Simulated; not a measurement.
**MoS2 under changes of volume**

One of the cells (50.735 Å³/atom); the others are scaled copies at fixed shape and fractional positions:

```
Mo S
1.0
     3.18413    0.00000    0.00000
    -1.59206    2.75753    0.00000
     0.00000    0.00000   17.33460
Mo S
1 2
Direct
  0.00000 0.00000 0.00000
  0.33333 0.66667 0.91051
  0.33333 0.66667 0.08949
```

* Program: an electronic-structure code
* Functional: r2SCAN
* Potentials or basis: all-electron LAPW, scalar-relativistic
* Cutoff: 241 eV (chosen from the basis error)
* Basis error allowed: 0.002 eV/atom
* k mesh: 10 × 10 × 2
* Occupations: fermi-dirac, width 0.05 eV
* Spin: no spin polarisation

| volume (Å³/atom) | energy over the lowest point (meV/atom) | gap on the mesh (eV) | largest force (eV/Å) |
| --- | --- | --- | --- |
| 47.690 | 34.31 | 2.00 | 1.166 |
| 48.705 | 14.79 | 1.94 | 0.753 |
| 49.720 | 3.63 | 1.87 | 0.371 |
| 50.735 | 0.00 | 1.82 | 0.018 |
| 51.749 | 3.12 | 1.76 | 0.309 |
| 52.764 | ? | ? | ? |
| 53.779 | 26.93 | 1.66 | 0.890 |

Task: What does the run at 52.764 Å³/atom give?

Result: Energy over the lowest point 12.30 meV/atom; gap on the mesh 1.71 eV; largest force 0.611 eV/Å.

Worked out: A Birch-Murnaghan fit of order 3 (a polynomial in V^(-2/3)) to the other rows has its minimum at 50.76 Å³/atom with B0 = V·E''(V) = 53 GPa and B' = 4.4 at fixed shape and positions, which overstates the stiffness. It gives 12.30 meV/atom at 52.764 Å³/atom, against the run's 12.30. A straight line through the other rows of the gap, of slope -2.84 eV per unit of ln V, gives 1.71 eV, against the run's 1.71.

Energies are extrapolated to zero smearing.

A mesh can miss the band edges. Spin-orbit coupling on Mo is left out.

Run times: 7 timed runs behind this (r2SCAN single point; inputs of 3 atoms) needed 50 to 61 s of wall time each (median 52 s), on 2 threads of AMD EPYC 7R43 (Zen 3). Launch command: `dft run input.yaml --threads 2 --pin off --max-ram 8192MiB --backend cpu --events-out ev --progress --plain --runs-dir out`. The hosts were shared, and the program was a development build.
